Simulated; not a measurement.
Pb2Au (Anyuiite):

```
Pb Au
1.0
    -3.65500    3.65500    2.82200
     3.65500   -3.65500    2.82200
     3.65500    3.65500   -2.82200
Pb Au
4 2
Direct
  0.33300 0.16700 0.50000
  0.83300 0.33300 0.16600
  0.66700 0.83300 0.50000
  0.16700 0.66700 0.83400
  0.25000 0.25000 0.00000
  0.75000 0.75000 0.00000
```

| Quantity | Value |
| --- | --- |
| Program | unnamed code |
| Task | relaxation of cell and atoms |
| Functional | PBEsol |
| Potentials or basis | built-in PAW |
| Cutoff | 420 eV (not typed: the program's choice for these potentials) |
| k mesh | 6 × 6 × 6 |
| Occupations | fermi-dirac, width 0.05 eV |
| Spin | no spin polarisation |

At the start: volume 25.13 Å³/atom.

**Question.** How do energy, volume and symmetry change on relaxing?

**Answer.** It ends after 5 steps and the volume is 25.34 Å³/atom (+0.8 %); space group I4/mcm (No. 140, to 0.05 Å).

Step by step:
| step | energy change (eV) | largest force (eV/Å) | volume (Å³) |
| --- | --- | --- | --- |
| 1 | 0.0000 | 0.4625 | 150.80 |
| 2 | -0.0256 | 0.4092 | 153.74 |
| 3 | -0.0792 | 0.0307 | 152.51 |
| 4 | -0.0800 | 0.0053 | 152.01 |
| 5 | -0.0802 | 0.0053 | 152.01 |

Final structure:
```
Pb Au
1.0
    -3.66396    3.66396    2.83083
     3.66396   -3.66396    2.83083
     3.66396    3.66396   -2.83083
Pb Au
4 2
Direct
  0.34058 0.15942 0.50000
  0.84058 0.34058 0.18115
  0.65942 0.84058 0.50000
  0.15942 0.65942 0.81885
  0.25000 0.25000 0.00000
  0.75000 0.75000 0.00000
```

Caveat: the plane-wave basis is chosen anew once the cell has moved, so the energies of steps on either side of that aren't comparable; the PAW data sets come from PBE, with cores solved anew for the run's functional, which leaves a small shift of forces and pressure.

Time and hardware: a run of the PBEsol cell relaxation behind this (6 atoms in its input) took 53 s on one thread of Intel Xeon at 2.3 GHz, with a peak memory of 0.58 GiB. The command was `dft run input.yaml --threads 1 --pin off --max-ram 3584MiB --backend cpu --events-out ev --progress --plain --runs-dir out`. The host was shared, and the program was a development build.
